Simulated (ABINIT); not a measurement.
The system is AgI (Iodargyrite).

```
I Ag
1.0
     4.59000    0.00000    0.00000
    -2.29500    3.97506    0.00000
     0.00000    0.00000    7.52000
I Ag
2 2
Direct
  0.33333 0.66667 0.50000
  0.66667 0.33333 0.00000
  0.33333 0.66667 0.13000
  0.66667 0.33333 0.63000
```

Base run:

- Program: ABINIT 10.8.3 (patched build)
- Functional: LDA
- Potentials or basis: JTH PAW LDA v2.0
- Cutoff: 463 eV
- k mesh: 7 × 7 × 4
- Occupations: fermi-dirac, width 0.05 eV
- Spin: no spin polarisation

Its results: band gap on the k mesh 1.10 eV, direct; pressure -2.2 GPa; largest force 0.083 eV/Å.

Q: The run is repeated on the same cell with these changes: functional from LDA to PBEsol; potentials or basis from JTH PAW LDA v2.0 to PseudoDojo NC SR PBEsol v0.4.1 standard; cutoff from 463 eV to 1116 eV; valence electrons from 36 to 52. What comes out?

A: Band gap on the k mesh 1.24 eV, direct; pressure -0.6 GPa; largest force 0.082 eV/Å.

Caveats: spin-orbit coupling is left out, which moves the levels of the heavy elements.

Wall times with 4 atoms in the input: LDA band structure, 42 s; PBEsol band structure, 5 min. They ran on 4 MPI ranks of Arm Neoverse V1. Launch command: `mpirun --bind-to none -np 4 abinit run.abi > log 2>&1`. This isn't a like-for-like benchmark. The hosts were shared with other jobs, which can slow a run.
